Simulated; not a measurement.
Input for the program (plane-wave DFT), RbCaH3:

```yaml
crystal:
  lattice:
    - [4.325729298, 0.0, 0.0]
    - [0.0, 4.325729298, 0.0]
    - [0.0, 0.0, 4.325729298]
  atoms:
    - { symbol: Rb, position: [0.0, 0.0, 0.0] }
    - { symbol: Ca, position: [0.5, 0.5, 0.5] }
    - { symbol: H, position: [0.0, 0.5, 0.5] }
    - { symbol: H, position: [0.5, 0.0, 0.5] }
    - { symbol: H, position: [0.5, 0.5, 0.0] }
basis:
  ecutwfc: 420
kpoints:
  mp_grid: { grid: [4, 4, 4] }
hamiltonian:
  xc: lda
scf:
  occupations: { method: tetrahedron }
output:
  forces: true
  stress: true
  eigenvalues: true
```

Command:

```bash
dft run input.yaml --threads 1 --pin off --max-ram 1331MiB --backend cpu --events-out ev --progress --plain --runs-dir out
```

From the log (HF is the Harris–Foulkes energy, dr2 the density residual in eV):

```text
Warning: output.forces, output.stress, relax.cell or npt_langevin: where a Kohn–Sham band that disperses or a degenerate level is filled in part under the method tetrahedron, the forces or the stress that this run publishes need not agree with its energy (scf.occupations.method in the input reference, under Limitations); prefer a smearing scheme for the forces or the stress
band count auto-derived: 17 (N_el = 22.0; filled up to band 11; 16 by the electrons, moments and atoms)
Pseudopotential: Rb, paw, valence charge 9, recommended cutoff 420 eV (normal)
Pseudopotential: Ca, paw, valence charge 10, recommended cutoff 420 eV (normal)
Pseudopotential: H, paw, valence charge 1, recommended cutoff 420 eV (normal)
Crystal: 5 atoms, lattice volume = 80.943 Å³
Basis set: ecut = 420 eV, 1575 PW (Γ)
Bands: 17, of which v1, the nominal top of the filled ones, is band 11 counted from 1 (10 counted from 0)
Symmetry: 48 space group operations
Space group: Pm-3m (ITA 221), of the structure as read, at distance tolerance 4.3e-5 Å
k-points: 10 of 64
PAW frozen core: Rb, regenerated for the run's functional, and the local potential with it (the file was generated under x = pbe(κ = 0.804, μ = 0.2195), c = pbe(β = 0.0667))
PAW frozen core: Ca, regenerated for the run's functional, and the local potential with it (the file was generated under x = pbe(κ = 0.804, μ = 0.2195), c = pbe(β = 0.0667))
Initial density: superposition of atomic densities, corrected by the library's trained network
SCF iter   1: HF=-4992.367436 eV  Δρ=1.08e-2  dr2=7.74e-2
SCF iter   2: HF=-4992.344830 eV  Δρ=4.62e-3  dr2=1.48e-2
SCF iter   3: HF=-4992.339856 eV  Δρ=4.27e-4  dr2=8.30e-5
SCF iter   4: HF=-4992.339885 eV  Δρ=8.10e-5  dr2=2.89e-6
SCF iter   5: F=-4992.339886 eV  HF=-4992.339886 eV  Δρ=1.07e-5  dr2=5.72e-8
SCF 1 converged in 5 iterations: F = -4992.339886 eV  dr2 = 5.72e-8
SCF converged after 5 iterations
Stability not checked: this state was not tested for a lower state beside it, because cold or Methfessel-Paxton smearing, or corrected tetrahedra, fill the levels in a way that the test cannot read (fill_not_monotonic; see scf.lower_state_search)
Free energy (F): -4992.339886 eV
E sigma→0 (E₀):  -4992.339886 eV
Fermi energy:    3.009535 eV
--- Forces (eV/Å), atoms counted from 1 ---
  atom   1  Rb     0.00000000    -0.00000000     0.00000000
  atom   2  Ca     0.00000000     0.00000000     0.00000000
  atom   3  H      0.00000000     0.00000000    -0.00000000
  atom   4  H      0.00000000    -0.00000000    -0.00000000
  atom   5  H     -0.00000000    -0.00000000     0.00000000
--- Stress (GPa, compression-positive) ---
        1.584939       0.000000       0.000000
        0.000000       1.584939       0.000000
        0.000000       0.000000       1.584939
  P = ⅓ Tr σ = 1.5849 GPa (15.849 kbar)
```

Settings here are deliberately varied, not converged.

Wall-clock times with 5 atoms in the input: LDA single point, 2 s; PBE single point, 2.1 s. They ran on one thread (processor not recorded). This isn't a like-for-like benchmark. The program was a development build.
